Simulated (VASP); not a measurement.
# NiO: relaxed cell and band gap

NiO, Fm-3m (no. 225), 2 atoms in the cell. AM05; PAW potentials Ni, O (PBE set).

## Input

INCAR.step1:
```
SYSTEM = NiO
  PREC = Accurate
  ENCUT = 600
  EDIFF = 1E-7
  ISMEAR = 0
  SIGMA = 0.02
  LREAL = .FALSE.
  LASPH = .TRUE.
  GGA_COMPAT = .FALSE.
  ALGO = Normal
  NELM = 150
  ISIF = 3
  LWAVE = .FALSE.
  LCHARG = .FALSE.
  ISPIN = 2
  MAGMOM = 1 0
  LORBIT = 11
  LMAXMIX = 4
  GGA = AM
  IBRION = 2
  EDIFFG = -0.005
  NSW = 60
  KPAR = 2
```

INCAR.step2, as INCAR.step1 but for:
```
- NSW = 60
+ NSW = 40
```

INCAR.step3, as INCAR.step2 but for:
```
- ISIF = 3
- IBRION = 2
- EDIFFG = -0.005
- NSW = 40
+ ISIF = 2
+ NBANDS = 19
```

KPOINTS:
```
k-points
0
Gamma
  8 8 8
```

KPOINTS_OPT:
```
path GXWKGLUWLK,UX
8
line-mode
reciprocal
 0.0000000000  0.0000000000  0.0000000000  G
 0.5000000000  0.0000000000  0.5000000000  X

 0.5000000000  0.0000000000  0.5000000000  X
 0.5000000000  0.2500000000  0.7500000000  W

 0.5000000000  0.2500000000  0.7500000000  W
 0.3750000000  0.3750000000  0.7500000000  K

 0.3750000000  0.3750000000  0.7500000000  K
 0.0000000000  0.0000000000  0.0000000000  G

 0.0000000000  0.0000000000  0.0000000000  G
 0.5000000000  0.5000000000  0.5000000000  L

 0.5000000000  0.5000000000  0.5000000000  L
 0.6250000000  0.2500000000  0.6250000000  U

 0.6250000000  0.2500000000  0.6250000000  U
 0.5000000000  0.2500000000  0.7500000000  W

 0.5000000000  0.2500000000  0.7500000000  W
 0.5000000000  0.5000000000  0.5000000000  L

 0.5000000000  0.5000000000  0.5000000000  L
 0.3750000000  0.3750000000  0.7500000000  K

 0.6250000000  0.2500000000  0.6250000000  U
 0.5000000000  0.0000000000  0.5000000000  X
```

POSCAR.step1:
```
NiO
1.0
    0.0000000000      2.0859016414      2.0859016414
    2.0859016414      0.0000000000      2.0859016414
    2.0859016414      2.0859016414      0.0000000000
Ni O
1 1
Direct
    0.0000000000      0.0000000000      0.0000000000
    0.5000000000      0.5000000000      0.5000000000
```

Commands (each step's output is kept before the next begins):
```
cat potpaw_PBE.64/Ni/POTCAR potpaw_PBE.64/O/POTCAR > POTCAR
cp INCAR.step1 INCAR
cp POSCAR.step1 POSCAR
mpirun -np 2 vasp_std > vasp.out
cp CONTCAR POSCAR
rm WAVECAR CHG
cp INCAR.step2 INCAR
mpirun -np 2 vasp_std > vasp.out
cp CONTCAR POSCAR
rm WAVECAR CHG
cp INCAR.step3 INCAR
mpirun -np 2 vasp_std > vasp.out
```

## Result

- Volume (Å³/atom): 8.60
- Change from the starting volume (fraction): -0.052
- Gap, path and mesh (eV): 0.00
- Moment (μB/cell): 0.73

Cell before and after relaxation:

|  | a (Å) | b (Å) | c (Å) | α (°) | β (°) | γ (°) |
|---|---|---|---|---|---|---|
| start | 2.950 | 2.950 | 2.950 | 60.00 | 60.00 | 60.00 |
| relaxed | 2.898 | 2.898 | 2.898 | 60.00 | 60.00 | 60.00 |

Limits: Only one ferromagnetic start was run, so another order may lie lower, and runs that end with different moments don't compare functionals or settings alone; semilocal functionals, and a ferromagnetic order set by the start, often leave transition-metal compounds without the gap that they have.

VASP 6.6.1 took 71 s on 2 cores (Intel Xeon Platinum 8259CL @ 2.50GHz (Skylake/Cascade Lake)), a shared host.
